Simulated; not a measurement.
HgTe:

```xyz
6
Lattice="4.6554 0.0000 0.0000 -2.3277 4.0317 0.0000 0.0000 0.0000 10.4232" Properties=species:S:1:pos:R:3 pbc="T T T"
Hg    3.1837    0.0000    3.4744
Hg   -1.5918    2.7571    6.9488
Hg    0.7359    1.2746    0.0000
Te    2.3949    0.0000    8.6860
Te   -1.1974    2.0740    1.7372
Te    1.1303    1.9577    5.2116
```

Measurements of this composition are mostly on another form, of space group No. 216.

* Program: an electronic-structure code
* Task: single point
* Functional: PBE
* Potentials or basis: built-in PAW
* Cutoff: 420 eV (not typed: the program's choice for these potentials)
* k mesh: 7 × 7 × 3
* Occupations: fermi-dirac, width 0.05 eV
* Spin: no spin polarisation

On this cell: pressure 1.0 GPa; largest force 0.146 eV/Å; band gap on the k mesh 0.67 eV, indirect (least direct gap 0.82 eV).

The same run follows on a disturbed copy (atoms moved at random, drawn with an rms of 0.05 Å):

```
CELL_PARAMETERS angstrom
4.65544 0.00000 0.00000
-2.32772 4.03173 0.00000
0.00000 0.00000 10.42319
ATOMIC_POSITIONS crystal
Hg 0.68700 0.00299 0.33362
Hg 0.98843 0.69060 0.66427
Hg 0.30737 0.31724 0.00385
Te 0.51236 0.00080 0.83115
Te 0.00891 0.53338 0.16679
Te 0.48511 0.48381 0.49906
```

Problem. What changes?

Solution. The energy moves by +4.5 meV/atom; pressure 0.8 GPa; largest force 0.523 eV/Å; band gap on the k mesh 0.71 eV, indirect (least direct gap 0.83 eV).

Forces on the atoms (eV/Å):
```
Hg  -0.052  0.178 -0.125
Hg   0.334  0.117  0.339
Hg   0.344 -0.129 -0.372
Te  -0.167  0.076  0.109
Te  -0.200 -0.076  0.242
Te  -0.259 -0.166 -0.193
```

Stress tensor (GPa, compression positive):
```
1.21 0.11 0.24
0.11 0.55 0.07
0.24 0.07 0.78
```

Caveats: odd divisions of the mesh miss points on the zone boundary, where band edges often lie, so the gap on the mesh can be too wide; spin-orbit coupling is left out, which moves the levels of the heavy elements.

A k mesh can miss the band edges.

Of two timed runs behind this (PBE single point; inputs of 6 atoms), the shorter took 8.8 s of wall time and the longer 48 s, on 2 threads of Intel Xeon at 2.7 GHz. Launch command: `dft run input.yaml --threads 2 --pin off --max-ram 5120MiB --backend cpu --events-out ev --progress --plain --runs-dir out`. The hosts were shared with other jobs. The program was a development build.
